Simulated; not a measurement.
**Ti2H2Pd: what symmetry allows forces and stress to be**

```yaml
crystal:
  lattice:
    - [-1.45543, 1.45543, 5.81610]
    - [1.45543, -1.45543, 5.81610]
    - [1.45543, 1.45543, -5.81610]
  atoms:
    - { symbol: Ti, position: [0.65823, 0.65823, 0.00000] }
    - { symbol: Ti, position: [0.35026, 0.35026, 0.00000] }
    - { symbol: H, position: [0.17417, 0.17417, 0.00000] }
    - { symbol: H, position: [0.80976, 0.80976, 0.00000] }
    - { symbol: Pd, position: [0.00758, 0.00758, 0.00000] }
```

Computed with DFT PBE, scalar-relativistic, plane waves, PAW.

Settings: cutoff 420 eV, Γ-centred mesh 14×14×14 on the computed 5-atom cell, Gaussian smearing of 0.10 eV; no spin polarisation.

This distorted cell has space group I4mm, with 8 operations.

Without a calculation: in which directions can each atom feel a force?

A force must be left unchanged by every operation that keeps its atom in place, so it lies in the space that those operations leave fixed. Atoms that the group maps onto each other feel forces of one size.
| atom | site symmetry | operations at the site | equivalent to atom | allowed force (Cartesian) |
| --- | --- | --- | --- | --- |
| Ti1 | 4mm | 8 | 1 | along (0.00, 0.00, 1.00) |
| Ti2 | 4mm | 8 | 2 | along (0.00, 0.00, 1.00) |
| H3 | 4mm | 8 | 3 | along (0.00, 0.00, 1.00) |
| H4 | 4mm | 8 | 4 | along (0.00, 0.00, 1.00) |
| Pd5 | 4mm | 8 | 5 | along (0.00, 0.00, 1.00) |

That leaves 5 independent force components of 15, tied by 1 condition that the forces sum to zero, so 4 remain. A relaxation in this cell that keeps the symmetry moves the atoms in these directions alone.

And the stress tensor?

It must be invariant under the point group, which leaves 2 independent components: yz, xz, xy vanish; xx = yy.

Do the computed values obey this?

Yes. Forces (eV/Å):
```
Ti1  0.000  0.000  0.236
Ti2  0.000  0.000 -1.157
H3   0.000  0.000  0.492
H4   0.000  0.000  0.994
Pd5  0.000  0.000 -0.565
```

Stress (GPa, compression positive, xx yy zz yz xz xy): 3.64 3.64 18.26 0.00 0.00 0.00. The program imposes the same operations on density, forces and stress, so this confirms the analysis and is no independent test of the calculation.

Run time: the PBE single point behind this (5 atoms in its input) took 21 s on one thread (processor not recorded). The program was a development build.
